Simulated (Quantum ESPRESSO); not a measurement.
# LiBr (Fm-3m) in Quantum ESPRESSO: single point with LDA

Aim: the single point of LiBr with LDA.

Everything below comes from runs of Quantum ESPRESSO 7.5. Logs are shortened: lines on timing, memory, paths and dates and some standing lists are left out, and cuts for length are marked.

**1. Starting point**

It takes space group Fm-3m (No. 225, cubic). The conventional cell has a = 5.501 Å, b = 5.501 Å, c = 5.501 Å, α = 90.00°, β = 90.00°, γ = 90.00°. Around Br (site symmetry m-3m) lie 6 Li at 2.75 Å. Li (site symmetry m-3m) is surrounded by 6 Br at 2.75 Å.

**2. Single point, LDA**

Input file scf.in:

```
&CONTROL
  calculation = 'scf'
  prefix = 'pwscf'
  outdir = './tmp'
  pseudo_dir = './pseudo'
/
&SYSTEM
  ibrav = 0
  nat = 2
  ntyp = 2
  ecutwfc = 74
  nbnd = 10
  occupations = 'smearing'
  smearing = 'fd'
  degauss = 0.00367493
  force_symmorphic = .true.
/
&ELECTRONS
  conv_thr = 4d-10
  electron_maxstep = 120
  mixing_beta = 0.5
/
ATOMIC_SPECIES
Br    79.9040 Br.upf
Li     6.9400 Li.upf
CELL_PARAMETERS angstrom
   0.0000000000    2.7506500000    2.7506500000
   2.7506500000    0.0000000000    2.7506500000
   2.7506500000    2.7506500000    0.0000000000
ATOMIC_POSITIONS crystal
Br     0.5000000000    0.5000000000    0.5000000000
Li     0.0000000000    0.0000000000    0.0000000000
K_POINTS automatic
8 8 8 0 0 0
```

Input file nscf.in:

```
&CONTROL
  calculation = 'nscf'
  prefix = 'pwscf'
  outdir = './tmp'
  pseudo_dir = './pseudo'
/
&SYSTEM
  ibrav = 0
  nat = 2
  ntyp = 2
  ecutwfc = 74
  nbnd = 155
  occupations = 'fixed'
  force_symmorphic = .true.
/
&ELECTRONS
  conv_thr = 1d-08
  diago_full_acc = .true.
  diago_thr_init = 1d-06
/
ATOMIC_SPECIES
Br    79.9040 Br.upf
Li     6.9400 Li.upf
CELL_PARAMETERS angstrom
   0.0000000000    2.7506500000    2.7506500000
   2.7506500000    0.0000000000    2.7506500000
   2.7506500000    2.7506500000    0.0000000000
ATOMIC_POSITIONS crystal
Br     0.5000000000    0.5000000000    0.5000000000
Li     0.0000000000    0.0000000000    0.0000000000
K_POINTS automatic
6 6 6 0 0 0
```

Potentials or basis: PseudoDojo 0.4.1 SR LDA standard.

On the command line:

```
$ OMP_NUM_THREADS=1 pw.x -in scf.in > scf.out
$ OMP_NUM_THREADS=1 pw.x -in nscf.in > nscf.out
```

scf.out:

```text
This program is part of the open-source Quantum ESPRESSO suite
     for quantum simulation of materials; please cite
[... 9 lines left out ...]
     --------------------
     sticks:   dense  smooth     PW     G-vecs:    dense   smooth      PW
     Sum        1099    1099    313                24045    24045    3839

     Using Slab Decomposition

     bravais-lattice index     =            0
     lattice parameter (alat)  =       7.3510  a.u.
     unit-cell volume          =     280.8876 (a.u.)^3
     number of atoms/cell      =            2
     number of atomic types    =            2
     number of electrons       =        10.00
     number of Kohn-Sham states=           10
     kinetic-energy cutoff     =      74.0000  Ry
     charge density cutoff     =     296.0000  Ry
     scf convergence threshold =      4.0E-10
     mixing beta               =       0.5000
     number of iterations used =            8  plain     mixing
     Exchange-correlation= SLA  PW   NOGX NOGC
                           (   1   4   0   0   0   0   0)

     celldm(1)=   7.351047  celldm(2)=   0.000000  celldm(3)=   0.000000
     celldm(4)=   0.000000  celldm(5)=   0.000000  celldm(6)=   0.000000

[... 8 lines left out ...]
               b(3) = (  0.707107  0.707107 -0.707107 )

     PseudoPot. # 1 for Br read from file:
     Br.upf
     Pseudo is Norm-conserving + core correction, Zval =  7.0
     Generated using ONCVPSP code by D. R. Hamann
     Using radial grid of 1084 points,  6 beta functions with:
                l(1) =   0
                l(2) =   0
                l(3) =   1
                l(4) =   1
                l(5) =   2
                l(6) =   2

     PseudoPot. # 2 for Li read from file:
     Li.upf
     Pseudo is Norm-conserving, Zval =  3.0
     Generated using ONCVPSP code by D. R. Hamann
     Using radial grid of 1944 points,  4 beta functions with:
                l(1) =   0
                l(2) =   0
                l(3) =   1
                l(4) =   1

     atomic species   valence    mass     pseudopotential
     Br                7.00    79.90400     Br( 1.00)
     Li                3.00     6.94000     Li( 1.00)

     48 Sym. Ops., with inversion, found

   Cartesian axes

     site n.     atom                  positions (alat units)
         1        Br     tau(   1) = (   0.7071068   0.7071068   0.7071068  )
         2        Li     tau(   2) = (   0.0000000   0.0000000   0.0000000  )

     number of k points=    29  Fermi-Dirac smearing, width (Ry)=  0.0037
                       cart. coord. in units 2pi/alat
        k(    1) = (   0.0000000   0.0000000   0.0000000), wk =   0.0039062
        k(    2) = (   0.0883883   0.0883883  -0.0883883), wk =   0.0312500
        k(    3) = (   0.1767767   0.1767767  -0.1767767), wk =   0.0312500
        k(    4) = (   0.2651650   0.2651650  -0.2651650), wk =   0.0312500
        k(    5) = (  -0.3535534  -0.3535534   0.3535534), wk =   0.0156250
        k(    6) = (   0.1767767   0.0000000   0.0000000), wk =   0.0234375
[... 21 lines left out ...]
        k(   28) = (  -0.7071068   0.1767767  -0.0000000), wk =   0.0468750
        k(   29) = (  -0.7071068   0.3535534   0.0000000), wk =   0.0234375

     Dense  grid:    24045 G-vectors     FFT dimensions: (  45,  45,  45)

     Initial potential from superposition of free atoms

     starting charge       9.9953, renormalised to      10.0000
     Starting wfcs are    6 randomized atomic wfcs +    4 random wfcs

     Self-consistent Calculation

     iteration #  1     ecut=    74.00 Ry     beta= 0.50
     Davidson diagonalization with overlap
     ethr =  1.00E-02,  avg # of iterations =  5.7

     Threshold (ethr) on eigenvalues was too large:
     Diagonalizing with lowered threshold

     Davidson diagonalization with overlap
     ethr =  9.68E-05,  avg # of iterations =  3.0

     total energy              =     -46.02777570 Ry
     estimated scf accuracy    <       0.00954350 Ry

     iteration #  2     ecut=    74.00 Ry     beta= 0.50
     Davidson diagonalization with overlap
     ethr =  9.54E-05,  avg # of iterations =  1.2

     total energy              =     -46.02896183 Ry
     estimated scf accuracy    <       0.00068726 Ry

     iteration #  3     ecut=    74.00 Ry     beta= 0.50
     Davidson diagonalization with overlap
     ethr =  6.87E-06,  avg # of iterations =  3.0

     total energy              =     -46.02898517 Ry
     estimated scf accuracy    <       0.00011729 Ry

     iteration #  4     ecut=    74.00 Ry     beta= 0.50
     Davidson diagonalization with overlap
     ethr =  1.17E-06,  avg # of iterations =  1.5

     total energy              =     -46.02898850 Ry
     estimated scf accuracy    <       0.00000042 Ry

     iteration #  5     ecut=    74.00 Ry     beta= 0.50
     Davidson diagonalization with overlap
     ethr =  4.19E-09,  avg # of iterations =  2.6

     total energy              =     -46.02898870 Ry
     estimated scf accuracy    <       0.00000002 Ry

     iteration #  6     ecut=    74.00 Ry     beta= 0.50
     Davidson diagonalization with overlap
     ethr =  1.64E-10,  avg # of iterations =  2.1

     total energy              =     -46.02898870 Ry
     estimated scf accuracy    <          5.4E-10 Ry

     iteration #  7     ecut=    74.00 Ry     beta= 0.50
     Davidson diagonalization with overlap
     ethr =  5.44E-12,  avg # of iterations =  2.2

     End of self-consistent calculation

          k = 0.0000 0.0000 0.0000 (  2975 PWs)   bands (ev):

   -41.5386 -11.7333   1.7653   1.7653   1.7653   6.4096  12.1473  12.1473
    12.1473  13.7181

          k = 0.0884 0.0884-0.0884 (  3008 PWs)   bands (ev):

   -41.5384 -11.6703   1.1603   1.7227   1.7227   6.9482  11.3580  11.9199
    11.9199  13.0292

          k = 0.1768 0.1768-0.1768 (  2989 PWs)   bands (ev):

   -41.5380 -11.5106   0.0504   1.6262   1.6262   7.4583  10.7720  10.7720
    11.3062  14.0058

          k = 0.2652 0.2652-0.2652 (  3004 PWs)   bands (ev):

   -41.5376 -11.3391  -0.8338   1.5375   1.5375   7.2698   9.9576   9.9576
    12.5301  15.0022

          k =-0.3536-0.3536 0.3536 (  2998 PWs)   bands (ev):

   -41.5374 -11.2639  -1.1641   1.5028   1.5028   7.1198   9.6778   9.6778
    13.2921  15.5597

          k = 0.1768 0.0000 0.0000 (  3006 PWs)   bands (ev):

   -41.5384 -11.6487   1.2086   1.5678   1.5678   7.2289  11.1394  11.3799
    12.1590  12.1590

          k = 0.2652 0.0884-0.0884 (  2992 PWs)   bands (ev):

   -41.5380 -11.5194   0.3456   1.3978   1.4651   7.9833  10.3166  10.6003
    11.7334  12.8018

          k = 0.3536 0.1768-0.1768 (  3006 PWs)   bands (ev):

   -41.5376 -11.3483  -0.5561   1.2718   1.3096   8.0066   9.6807  10.8103
    11.4236  13.9771

          k =-0.2652-0.4419 0.4419 (  3019 PWs)   bands (ev):

   -41.5374 -11.2374  -1.0360   1.0627   1.3465   7.7674   9.5437  10.1562
    12.7614  15.0182

          k =-0.1768-0.3536 0.3536 (  3029 PWs)   bands (ev):

   -41.5374 -11.2633  -0.9214   0.9623   1.4884   7.7866   9.8602   9.9671
    12.5065  15.5344

          k =-0.0884-0.2652 0.2652 (  3012 PWs)   bands (ev):

   -41.5378 -11.4072  -0.2673   1.0411   1.6609   7.9676  10.3020  10.4746
    11.2511  13.7808

          k = 0.0000-0.1768 0.1768 (  3012 PWs)   bands (ev):

   -41.5382 -11.5741   0.6026   1.3389   1.7620   7.5913  10.7877  11.1409
    11.4026  12.7286

          k = 0.3536 0.0000 0.0000 (  3042 PWs)   bands (ev):

   -41.5378 -11.4290   0.1286   1.1354   1.1354   8.7093   9.8271   9.9012
    12.5978  12.5978

          k = 0.4419 0.0884-0.0884 (  3015 PWs)   bands (ev):

   -41.5375 -11.2853  -0.4649   0.8421   0.9834   8.6022   9.6335  10.3528
    12.2515  13.4219

          k =-0.1768-0.5303 0.5303 (  3018 PWs)   bands (ev):

   -41.5372 -11.1713  -0.8165   0.3966   1.0097   8.3663   9.9569  11.3110
    11.4060  14.2036

          k =-0.0884-0.4419 0.4419 (  3027 PWs)   bands (ev):

   -41.5372 -11.1616  -0.7364   0.0631   1.2036   8.3448  10.3559  10.7249
    11.9441  14.6595

          k = 0.0000-0.3536 0.3536 (  3042 PWs)   bands (ev):

   -41.5374 -11.2626  -0.4662   0.2545   1.4742   8.4513  10.3326  10.7548
    10.8952  14.4456

          k = 0.5303-0.0000 0.0000 (  3034 PWs)   bands (ev):

   -41.5373 -11.1833  -0.8077   0.7518   0.7518   8.1428   8.9767  11.7475
    13.4102  13.4102

          k =-0.0884-0.6187 0.6187 (  3023 PWs)   bands (ev):

   -41.5371 -11.1020  -1.0004   0.4182   0.7162   8.0866   9.1854  12.2778
    12.9795  13.8569

          k = 0.0000-0.5303 0.5303 (  3032 PWs)   bands (ev):

   -41.5371 -11.0931  -0.7783  -0.1183   0.8904   8.2142  10.3250  11.8549
    12.1150  13.5163

          k =-0.7071 0.0000 0.0000 (  3026 PWs)   bands (ev):

   -41.5370 -11.0722  -1.1786   0.6045   0.6045   7.8412   8.6878  13.1079
    13.9120  13.9120

          k = 0.3536 0.1768 0.0000 (  3007 PWs)   bands (ev):

   -41.5377 -11.3820  -0.1556   0.8474   1.4090   8.7100   9.7340  10.1882
    11.7686  13.1282

          k =-0.2652-0.4419 0.6187 (  3027 PWs)   bands (ev):

   -41.5374 -11.2361  -0.6634   0.4879   1.2423   8.7210   9.5112  10.7130
    11.6226  14.2468

          k =-0.1768-0.3536 0.5303 (  3026 PWs)   bands (ev):

   -41.5372 -11.1729  -0.8821   0.3886   1.1472   8.5788   9.4761  10.7822
    12.2435  15.1482

          k =-0.1768-0.5303 0.7071 (  3011 PWs)   bands (ev):

   -41.5372 -11.1698  -0.7420   0.4209   0.8448   8.6160   9.6261  10.6793
    12.6348  13.8138

          k =-0.0884-0.4419 0.6187 (  3028 PWs)   bands (ev):

   -41.5371 -11.1052  -0.7169  -0.0557   0.7967   8.7922  10.2369  10.8330
    11.9833  14.3867

          k = 0.0000-0.3536 0.5303 (  3030 PWs)   bands (ev):

   -41.5371 -11.1338  -0.5159  -0.2405   0.9836   8.9886   9.9635  10.9981
    11.6596  15.0469

          k =-0.7071 0.1768-0.0000 (  3024 PWs)   bands (ev):

   -41.5370 -11.0748  -0.9763   0.2589   0.6054   8.3543   9.4087  12.1374
    12.5119  14.2858

          k =-0.7071 0.3536 0.0000 (  3028 PWs)   bands (ev):

   -41.5370 -11.0774  -0.4249  -0.4249   0.6064   9.6396  10.0912  11.0236
    11.0236  15.4992

     the Fermi energy is     5.1663 ev

!    total energy              =     -46.02898870 Ry
     estimated scf accuracy    <          2.6E-11 Ry
     smearing contrib. (-TS)   =      -0.00000000 Ry
     internal energy E=F+TS    =     -46.02898870 Ry

     The total energy is F=E-TS. E is the sum of the following terms:
     one-electron contribution =      -8.94950265 Ry
     hartree contribution      =       6.47527407 Ry
     xc contribution           =     -13.57281795 Ry
     ewald contribution        =     -29.98194216 Ry

     convergence has been achieved in   7 iterations

=------------------------------------------------------------------------------=
   JOB DONE.
=------------------------------------------------------------------------------=
```

Run time: 88 s. Hardware: 1 thread of Arm Neoverse V1, shared host; peak memory 0.07 GiB.

Results:

| Property | Result |
| --- | --- |
| Band gap on the k mesh, mean-field level | 4.64 eV, direct |

Levels at points of the mesh, in eV from the valence-band top:
```
             k point  band 2  band 3  band 4  band 5  band 6  band 7  band 8  band 9
  (0.00, 0.00, 0.00)  -13.50    0.00    0.00    0.00    4.64   10.38   10.38   10.38
 (0.00, 0.00, -0.50)  -13.03   -2.93   -0.26   -0.26    5.35    7.91    7.91   11.53
(0.00, -0.50, -0.50)  -12.84   -2.94   -1.16   -1.16    6.08    6.92   11.34   12.15
```

Expect the measured gap to be larger: semilocal functionals such as LDA lack the derivative discontinuity.
